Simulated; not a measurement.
# PtSe2: response to biaxial strain in the a-b plane

How does PtSe2 answer biaxial strain in the a-b plane between -3 and +3 %? At each strain the length and tilt of c and the atoms relax, within the symmetry that is left.

Computed with an electronic-structure code (DFT r2SCAN, scalar-relativistic, plane waves, PAW, unless a step's input says otherwise).

3 further runs of the same task are left out: 3 set aside as unsound or not needed.

## 1. The starting structure

It takes space group P-3m1 (No. 164, trigonal). Conventional cell: a = 3.717 Å, b = 3.717 Å, c = 5.822 Å, α = 90.00°, β = 90.00°, γ = 120.00°. Pt (site symmetry -3m) has 6 Se at 2.52 Å in its first shell of neighbours. Se (site symmetry 3m) is surrounded by 3 Pt at 2.52 Å.

Coordinates:

```xyz
3
Lattice="3.7175 0.0000 0.0000 -1.8587 3.2194 0.0000 0.0000 0.0000 5.8219" Properties=species:S:1:pos:R:3 pbc="T T T"
Pt    0.0000    0.0000    0.0000
Se    1.8587    1.0731    4.5107
Se    0.0000    2.1463    1.3111
```

It goes back to an entry of the Materials Project.

It is the result of an earlier relaxation at this level (volume 23.23 Å³/atom; gap on the mesh: 0.58 eV).

The unstrained cell was computed beforehand with the same settings: E(σ→0) = -23494.4152 eV for 3 atoms, gap 0.54 eV over the zone.

## 2. At -1.0 %

input.yaml

```yaml
crystal:
  lattice:
    - [3.6803074578, 0.0, 0.0]
    - [-1.8401537289, 3.1872397522, 0.0]
    - [0.0, 0.0, 5.8567841653]
  atoms:
    - { symbol: Pt, position: [0.0, 0.0, 0.0] }
    - { symbol: Se, position: [0.6666666667, 0.3333333333, 0.7747925649] }
    - { symbol: Se, position: [0.3333333333, 0.6666666667, 0.2252074351] }
basis:
  ecutwfc: 500
kpoints:
  mp_grid: { grid: [12, 12, 6] }
hamiltonian:
  xc: r2scan
scf:
  occupations: { method: gaussian, width: 0.02 }
output:
  forces: true
  stress: true
  eigenvalues: true
relax:
  adjacent_minimum: "off"
  f_tol: 0.008
  max_steps: 40
  cell: { stress_tol: 0.015, fix: [a, b, gamma] }
```

Started as:

```console
dft run input.yaml --threads 1 --pin off --max-ram 2560MiB --backend cpu --events-out ev --progress --plain --runs-dir out
```

Further runs follow: seeking the band edges at -1.0 %; At +1.0 %; the gap over the whole zone at +1.0 %; At -2.0 %; seeking the band edges at -2.0 %; the cell strained by +2.0 %; the gap over the whole zone at +2.0 %; At -3.0 %; seeking the band edges at -3.0 %; At +3.0 %; seeking the band edges at +3.0 %.

Before running it: what results should come out? Wanted: (1/V) d²E/dε² at zero strain, cubic fit; strain of the free axis c per applied strain.

**Answer**, as computed:

| quantity | value |
| --- | --- |
| largest energy cost | 22.1 meV/atom at -3.0 % |
| (1/V) d²E/dε² at zero strain, cubic fit | 321 GPa |
| strain of the free axis c per applied strain | -2.41 |

What this shows: The curvature of the energy, 321 GPa, is twice the biaxial modulus. Compression by 3 % costs 22.1 meV/atom and stretching 19.8. The free axis c moves against the applied strain (factor -2.41). The gap is closed at +3.0 %. Spin-orbit coupling is left out, which matters for the bands of Pt. Layers here are held mostly by dispersion, which this level lacks, so their spacing and the stiffness across them are unreliable there.

**Sources of the measured values.**

Angle-resolved photoemission on a single crystal, cleaved in situ and held at 20 K, shows a type-II Dirac point on the Γ–A line. It lies 1.48 eV below the Fermi level at kz = 0.37 c*, where c* = 2π/c, and the cone is strongly tilted along the out-of-plane direction [1].

X-ray photoelectron spectroscopy places the main Pt 4f component, assigned to PtSe₂, at about 72.3 eV in films made by selenising platinum layers 0.5 nm [4] and 5 nm [2] thick. Both spectra also contain smaller contributions from oxides and unreacted metal [2, 4]. A film grown by metal-organic chemical vapour deposition gives 73.3 eV, with C 1s as the charge reference [5]. The two positions differ by 1.0 eV, so the absolute binding energy is less certain than either figure suggests.

Raman spectroscopy at room temperature gives the in-plane Eg mode at about 175 cm⁻¹ and the out-of-plane A1g mode at 205 cm⁻¹ in a bulk crystal [1]. Selenised films give about 176 and 210 cm⁻¹, the Eg mode rising slightly as the film becomes thinner [2]. Rounded positions near 200 and 300 cm⁻¹, given for Eg and A1g in bulk and atomically thin samples [3], conflict with these measurements and should not be used for comparison. Anharmonicity and thermal expansion should put the room-temperature frequencies slightly below those of a static harmonic calculation.

A weaker feature near 230 cm⁻¹ in selenised films is attributed to a longitudinal optical mode by analogy with related layered compounds [2]. In the film from 0.5 nm of platinum it resolves into peaks near 230 and 237 cm⁻¹, assigned jointly to the A2u and Eu longitudinal modes [4].

Low-frequency Raman and coherent phonon spectroscopy follow the layer-breathing modes of films grown by molecular beam epitaxy on ZnO(0001). Through a linear chain model, these yield C33 = 31.8 ± 0.95 GPa and, extrapolated to the bulk, a cross-plane longitudinal sound velocity of 1873 ± 42 m/s [6].

Sources

[1] "Experimental evidence of type-II Dirac fermions in PtSe2" (2017, arXiv:1703.04242)
[2] "High-performance hybrid electronic devices from layered PtSe2 films grown at low temperature" (2016, arXiv:1606.08673)
[3] "Atomically thin noble metal dichalcogenide: a broadband mid-infrared semiconductor" (2018, doi:10.1038/s41467-018-03935-0)
[4] "Raman Characterization of Platinum Diselenide Thin Films" (2015, arXiv:1512.09317)
[5] "Metal-Organic Chemical Vapor Deposition of PtSe2" (2023, arXiv:2301.13709)
[6] "Phonon dynamics and thermal conductivity of PtSe2 thin films: Impact of crystallinity and film thickness on heat dissipation" (2021, arXiv:2111.13395)

Time and hardware: 15 timed runs behind this (inputs of 3 atoms) took 26 s to 6 min of wall time each (median 82 s), on one thread of Arm Neoverse V2 or Intel Xeon at 2.5 GHz (Skylake/Cascade Lake). For example: r2SCAN single point, 26 s; r2SCAN cell relaxation (7 runs), 55 s to 6 min each. This isn't a like-for-like benchmark. The hosts were shared, so the times are rough. The program was a development build.
